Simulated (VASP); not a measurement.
# Ni in VASP: the effect of starting spin order

The system is Ni.

```
CELL_PARAMETERS angstrom
0.00000 1.73757 1.73757
1.73757 0.00000 1.73757
3.47515 3.47515 0.00000
ATOMIC_POSITIONS crystal
Ni 0.00000 0.00000 0.00000
Ni 0.00000 0.00000 0.50000
```

Alike in all runs:

| Item | Value |
| --- | --- |
| Program | VASP 6.6.1 |
| Task | single point |
| Functional | LDA |
| Potentials or basis | VASP PAW LDA potentials, release 64 (Ni) |
| Cutoff | 520 eV |
| k mesh | 10 × 10 × 10 |
| Occupations | fermi-dirac, width 0.05 eV |
| Hubbard terms | Ni d U = 4 eV |

Q: One run gave: energy over the lowest run 134.1 meV/atom; pressure -22.4 GPa; final net moment 0.00 μB. Which starting spin order did it use?
A. non-magnetic
B. random non-collinear
C. antiferromagnetic non-collinear

A: A.

```csv
starting spin order,energy over the lowest run (meV/atom),pressure (GPa),final net moment (μB)
non-magnetic,134.1,-22.4,0.00
random non-collinear,0.0,-18.9,1.40
antiferromagnetic non-collinear,76.3,-17.6,0.00
```

Caveats: the U is typed as a test and isn't derived for this compound; the run breaks the cell's symmetry a little (some runs); U without spin polarisation on a metal has little footing (some runs).

Cost: 3 timed runs behind this (LDA+U single point; inputs of 2 atoms) took 15 s to 14 min of wall time each, on one MPI rank of Intel Xeon 6975P-C (Granite Rapids). Launch command of the longest: `mpirun -np 1 vasp_ncl > vasp.out`. The hosts were shared with other jobs, which can slow a run.
